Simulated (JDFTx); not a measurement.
# BaO (Fm-3m) in JDFTx: notebook, part 2 of 2

JDFTx 1.7.0 (patched build). Earlier steps stand in the parts before.

## 3. Single point, PBE0 (exact-exchange share 0.4)

Input file BaO.in:

```
lattice \
    0.0000000000     2.7500000000     2.7500000000 \
    2.7500000000     0.0000000000     2.7500000000 \
    2.7500000000     2.7500000000     0.0000000000
latt-scale 1.889726124626 1.889726124626 1.889726124626
coords-type Lattice
ion Ba     0.0000000000     0.0000000000     0.0000000000 1
ion O      0.5000000000     0.5000000000     0.5000000000 1

ion-species pseudo/Ba.upf
ion-species pseudo/O.upf
elec-cutoff 42 336
elec-ex-corr hyb-PBE0
exchange-parameters 0.4
kpoint-folding 2 2 2
elec-smearing Fermi 0.0018374661
elec-n-bands 14
electronic-SCF nIterations 100 energyDiffThreshold 1e-07
electronic-minimize nIterations 30 energyDiffThreshold 1e-7
converge-empty-states yes
forces-output-coords Cartesian

dump-name run.$VAR
dump End Ecomponents EigStats BandEigs Kpoints Forces Stress
```

Potentials or basis: PseudoDojo-SR-PBE-0.5-standard with smoothed tails.

Started as:

```console
$ jdftx -c 1 -i BaO.in -o BaO.out
```

The log of the run:

```text
*************** JDFTx 1.7.0 (patched build) ***************

Input parsed successfully to the following command list (including defaults):
[... the input with its defaults ...]

---------- Setting up symmetries ----------

Found 48 point-group symmetries of the bravais lattice
Found 48 space-group symmetries with basis
Applied RMS atom displacement 0 bohrs to make symmetries exact.

---------- Initializing the Grid ----------
R =
[            0      5.19675      5.19675  ]
[      5.19675            0      5.19675  ]
[      5.19675      5.19675            0  ]
unit cell volume = 280.689
G =
[  -0.604531   0.604531   0.604531  ]
[   0.604531  -0.604531   0.604531  ]
[   0.604531   0.604531  -0.604531  ]
Minimum fftbox size, Smin = [  64  64  64  ]
Chosen fftbox size, S = [  64  64  64  ]

---------- Initializing tighter grid for wavefunction operations ----------
R =
[            0      5.19675      5.19675  ]
[      5.19675            0      5.19675  ]
[      5.19675      5.19675            0  ]
unit cell volume = 280.689
G =
[  -0.604531   0.604531   0.604531  ]
[   0.604531  -0.604531   0.604531  ]
[   0.604531   0.604531  -0.604531  ]
Minimum fftbox size, Smin = [  44  44  44  ]
Chosen fftbox size, S = [  48  48  48  ]

---------- Exchange Correlation functional ----------
Initalized PBE GGA exchange.
Initalized PBE GGA correlation.
Will include 0.4 x exact exchange.

---------- Setting up pseudopotentials ----------
Width of ionic core gaussian charges (only for fluid interactions / plotting) set to 0

Reading pseudopotential file 'pseudo/Ba.upf':
  'Ba' pseudopotential, 'PBE' functional
  Generated using ONCVPSP code by D. R. Hamann
  10 valence electrons, 3 orbitals, 8 projectors, 1001 radial grid points, with lMax = 3
    5S    l: 0   occupation:  2.0   eigenvalue: -1.237518
    5P    l: 1   occupation:  6.0   eigenvalue: -0.688554
    6S    l: 0   occupation:  2.0   eigenvalue: -0.118700
  Core radius for overlap checks: 2.05 bohrs.

Reading pseudopotential file 'pseudo/O.upf':
  'O' pseudopotential, 'PBE' functional
  Generated using ONCVPSP code by D. R. Hamann
  6 valence electrons, 2 orbitals, 5 projectors, 936 radial grid points, with lMax = 2
    2S    l: 0   occupation:  2.0   eigenvalue: -0.880572
    2P    l: 1   occupation:  4.0   eigenvalue: -0.331869
  Core radius for overlap checks: 1.39 bohrs.

Initialized 2 species with 2 total atoms.

Folded 1 k-points by 2x2x2 to 8 k-points.

---------- Setting up k-points, bands, fillings ----------
Reduced to 3 k-points under symmetry.
Computing the number of bands and number of electrons
Calculating initial fillings.
nElectrons:  16.000000   nBands: 14   nStates: 3

----- Setting up reduced wavefunction bases (one per k-point) -----
average nbasis = 3640.375 , ideal nbasis = 3649.158

----- Initializing Supercell corresponding to k-point mesh -----
Lattice vector linear combinations in supercell:
[   2   0   0  ]
[   0   2   0  ]
[   0   0   2  ]
Supercell lattice vectors:
[  0  10.3935  10.3935  ]
[  10.3935  0  10.3935  ]
[  10.3935  10.3935  0  ]

-------- Setting up exchange kernel --------
Creating Wigner-Seitz truncated kernel on k-point supercell with sample count [  100 100 100 ]
Constructing Wigner-Seitz cell: 12 faces (12 quadrilaterals, 0 hexagons)
Gaussian width for range separation: 0.774392 bohrs.
FFT grid for long-range part: [ 100 100 100 ].
Planning fourier transform ... Done.
Computing truncated long-range part in real space ... Done.
Adding short-range part in reciprocal space ... Done.
Splitting supercell kernel to unit-cell with k-points ... Done.

---------- Setting up exact exchange ----------
Optimizing transforms to minimize k-point pairs ... done (1360 steps).
Reduced 64 k-pairs to 38 under symmetries.
Transforms per reduced k-pair: 1 min, 8 max, 4.2 mean.

---------- Setting up ewald sum ----------
Optimum gaussian width for ewald sums = 2.360272 bohr.
Real space sum over 1331 unit cells with max indices [  5  5  5  ]
Reciprocal space sum over 2197 terms with max indices [  6  6  6  ]

---------- Allocating electronic variables ----------
Initializing wave functions:  linear combination of atomic orbitals
Note: number of bands (14) exceeds available atomic orbitals (9)
Initializing semi-local functional for LCAO:
Initalized PBE GGA exchange.
Initalized PBE GGA correlation.
Ba pseudo-atom occupations:   s ( 2 2 )  p ( 6 )
O pseudo-atom occupations:   s ( 2 )  p ( 4 )
	FillingsUpdate:  mu: +0.652884884  nElectrons: 16.000000
LCAOMinimize: Iter:   0  F: -42.5126200955607416  |grad|_K:  3.929e-02  alpha:  1.000e+00
	FillingsUpdate:  mu: +0.574957184  nElectrons: 16.000000
LCAOMinimize: Iter:   1  F: -42.6669185414274565  |grad|_K:  2.667e-02  alpha:  1.843e-01  linmin: -2.964e-01  cgtest:  8.584e-01
LCAOMinimize: Encountered beta<0, resetting CG.
[... 14 lines of inner loops ...]
LCAOMinimize: Iter:   7  F: -42.7561421823239769  |grad|_K:  4.529e-07  alpha:  9.620e-01  linmin:  6.028e-03  cgtest: -1.359e-01
	FillingsUpdate:  mu: +0.452560269  nElectrons: 16.000000
LCAOMinimize: Iter:   8  F: -42.7561421823494143  |grad|_K:  1.640e-07  alpha:  4.216e-01  linmin:  5.789e-04  cgtest:  6.510e-03
LCAOMinimize: Converged (|Delta F|<1.000000e-06 for 2 iters).

-------- Electronic minimization -----------
Will mix electronic density at each iteration.
Constructing ACE exchange operator ... done.

	FillingsUpdate:  mu: +0.452560269  nElectrons: 16.000000
	FillingsUpdate:  mu: +0.382095636  nElectrons: 16.000000
SCF: Cycle:  0   F: -41.559262622449822   dF: -1.375e-01   |Residual|: 1.791e-01   |deigs|: 1.713e-01
	FillingsUpdate:  mu: +0.300000000  nElectrons: 16.000000
SCF: Cycle:  1   F: -41.549626561441926   dF: +9.636e-03   |Residual|: 2.388e-02   |deigs|: 2.736e-02
	FillingsUpdate:  mu: +0.385398297  nElectrons: 16.000000
SCF: Cycle:  2   F: -41.553940870910630   dF: -4.314e-03   |Residual|: 9.636e-03   |deigs|: 4.544e-03
	FillingsUpdate:  mu: +0.386114134  nElectrons: 16.000000
SCF: Cycle:  3   F: -41.554896040964785   dF: -9.552e-04   |Residual|: 3.007e-03   |deigs|: 2.496e-03
	FillingsUpdate:  mu: +0.386454875  nElectrons: 16.000000
SCF: Cycle:  4   F: -41.554439808650137   dF: +4.562e-04   |Residual|: 9.894e-04   |deigs|: 2.851e-03
	FillingsUpdate:  mu: +0.386616592  nElectrons: 16.000000
SCF: Cycle:  5   F: -41.554599647835744   dF: -1.598e-04   |Residual|: 3.931e-04   |deigs|: 4.285e-03
	FillingsUpdate:  mu: +0.386646706  nElectrons: 16.000000
SCF: Cycle:  6   F: -41.554705210291381   dF: -1.056e-04   |Residual|: 1.664e-04   |deigs|: 1.998e-03
[... 101 lines left out ...]
	FillingsUpdate:  mu: +0.300000000  nElectrons: 16.000000
SCF: Cycle:  0   F: -41.558274990456731   dF: +1.495e-03   |Residual|: 5.394e-03   |deigs|: 1.009e-03
	FillingsUpdate:  mu: +0.300000000  nElectrons: 16.000000
SCF: Cycle:  1   F: -41.558348703218705   dF: -7.371e-05   |Residual|: 5.633e-03   |deigs|: 2.322e-05
	FillingsUpdate:  mu: +0.300000000  nElectrons: 16.000000
[... 56 further cycles ...]
SCF: Cycle: 58   F: -41.557256496512473   dF: +6.584e-09   |Residual|: 6.197e-07   |deigs|: 9.300e-09
	FillingsUpdate:  mu: +0.300000000  nElectrons: 16.000000
SCF: Cycle: 59   F: -41.557256495765252   dF: +7.472e-10   |Residual|: 6.144e-07   |deigs|: 4.440e-09
SCF: Converged (|deigs|<1.000000e-08 for 2 iters).

	FillingsUpdate:  mu: +0.300000000  nElectrons: 16.000000
VxxLoop: Iter:  2   F: -41.557256495765252   dF: +2.513e-03
Constructing ACE exchange operator ... done.

	FillingsUpdate:  mu: +0.300000000  nElectrons: 16.000000
SCF: Cycle:  0   F: -41.556928619056720   dF: +3.279e-04   |Residual|: 8.837e-04   |deigs|: 2.108e-04
	FillingsUpdate:  mu: +0.300000000  nElectrons: 16.000000
SCF: Cycle:  1   F: -41.556927472403451   dF: +1.147e-06   |Residual|: 8.991e-04   |deigs|: 3.300e-06
	FillingsUpdate:  mu: +0.300000000  nElectrons: 16.000000
[... 40 further cycles ...]
SCF: Cycle: 42   F: -41.556752312777157   dF: -4.268e-09   |Residual|: 1.318e-07   |deigs|: 1.134e-08
	FillingsUpdate:  mu: +0.300000000  nElectrons: 16.000000
SCF: Cycle: 43   F: -41.556752312902667   dF: -1.255e-10   |Residual|: 2.582e-07   |deigs|: 8.497e-09
SCF: Converged (|Delta E|<1.000000e-07 for 2 iters).
[... 125 lines left out ...]
	FillingsUpdate:  mu: +0.300000000  nElectrons: 16.000000
SCF: Cycle:  0   F: -41.556641096373149   dF: +3.793e-08   |Residual|: 4.078e-08   |deigs|: 4.482e-06
	FillingsUpdate:  mu: +0.300000000  nElectrons: 16.000000
SCF: Cycle:  1   F: -41.556641105025157   dF: -8.652e-09   |Residual|: 3.642e-08   |deigs|: 9.503e-07
SCF: Converged (|Residual|<1.000000e-07 for 2 iters).

	FillingsUpdate:  mu: +0.300000000  nElectrons: 16.000000
VxxLoop: Iter: 12   F: -41.556641105025157   dF: +2.928e-08
Setting wave functions to eigenvectors of Hamiltonian
Converging empty states (this may take a while):
EmptyStates: None of the convergence criteria satisfied.
|deigs|: 4.361e-05
Computing exact exchange ... done.

# Stress tensor in Cartesian coordinates [Eh/a0^3]:
[ -1.98183e-05            0            0  ]
[            0 -1.98183e-05            0  ]
[            0            0 -1.98183e-05  ]

# Ionic positions in lattice coordinates:
ion Ba   0.000000000000000   0.000000000000000   0.000000000000000 1
ion O   0.500000000000000   0.500000000000000   0.500000000000000 1

# Forces in Cartesian coordinates:
force Ba  -0.000000000000000   0.000000000000000  -0.000000000000000 1
force O   0.000000000000000   0.000000000000000   0.000000000000000 1

# Energy components:
   Eewald =      -36.2875665820460043
       EH =        7.1677121687802821
     Eloc =      -23.4647372842665618
      Enl =        1.2702996672726885
      Exc =       -6.8304330892418381
 Exc_core =        1.7586046855680073
      EXX =       -2.6780948202885364
       KE =       17.5075741491977439
-------------------------------------
     Etot =      -41.5566411050242124
       TS =        0.0000000000009480
-------------------------------------
        F =      -41.5566411050251574

IonicMinimize: Iter:   0  F: -41.556641105025157  |grad|_K:  1.138e-41
IonicMinimize: Converged (|grad|_K<1.000000e-04).

#--- Lowdin population analysis ---
# oxidation-state Ba +1.712
# oxidation-state O -1.427

Dumping 'run.eigStats' ...
	eMin: -0.770543 at state 0 ( [ +0.000000 +0.000000 +0.000000 ] spin 0 )
	HOMO: +0.255290 at state 2 ( [ +0.000000 +0.500000 +0.500000 ] spin 0 )
	mu  : +0.300000
	LUMO: +0.440384 at state 2 ( [ +0.000000 +0.500000 +0.500000 ] spin 0 )
	eMax: +0.786048 at state 1 ( [ +0.000000 +0.000000 +0.500000 ] spin 0 )
	HOMO-LUMO gap: +0.185094
	Optical gap  : +0.185094 at state 2 ( [ +0.000000 +0.500000 +0.500000 ] spin 0 )
WARNING: the last solve of the electrons (or of bands or displaced states from it) ended unconverged.
Done!
[note: the Lowdin charges miss the electrons that lie outside the files' atomic orbitals]
[note: mu as printed may lie anywhere between the filled and the empty levels]
```

These settings aren't checked as converged: the numbers below hold their error.

Results:

```yaml
Free_energy: -1130.8138 eV
Pressure: 0.6 GPa
Band_gap_on_the_k_mesh: 5.04 eV, direct
```

Caveat: the k mesh is coarse (spacing up to 0.99 Å⁻¹), so the values aren't converged, least of all with exact exchange; the empty levels aren't tightly converged; the hybrid runs on potentials with a model core; the potentials were made for another functional, which shifts forces and pressure; spin-orbit coupling is left out, which moves the levels of the heavy elements.
